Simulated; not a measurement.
# How settings move the results for YCu

```xyz
2
Lattice="3.4581 0.0000 0.0000 0.0000 3.4581 0.0000 0.0000 0.0000 3.4581" Properties=species:S:1:pos:R:3 pbc="T T T"
Y     0.0000    0.0000    0.0000
Cu    1.7291    1.7291    1.7291
```

Atoms are numbered in the order listed.

The cell is the one relaxed in the Materials Project (mp-712), not relaxed further here; entries there can be hypothetical.

All numbers below come from an electronic-structure code, DFT, r2SCAN, all-electron LAPW, scalar-relativistic.

Sampling and basis: a Γ-centred 11×11×11 k mesh, Fermi–Dirac smearing of 0.03 eV, basis error target 1 meV/atom, no spin polarisation. One setting is then changed at a time.

```csv
LAPW cutoff (eV),free energy less the base's (meV/atom),P (GPa)
195 (base),0.0,0.23
120,?,0.30
150,?,0.24
180,0.2,0.23
260,-0.2,0.23
```

(1) Give the missing entry: row "150", column "free energy less the base's (meV/atom)".

(2) What belongs in the row "120", column "free energy less the base's (meV/atom)"?

Results:

(1) 1.7.

(2) 8.0.

Run times: 5 timed runs behind this (inputs of 2 atoms) took 15 to 26 s of wall time each (median 18 s), on one thread of Arm Neoverse V1 (where recorded). Some hosts were shared, so the times are rough. The program was a development build.
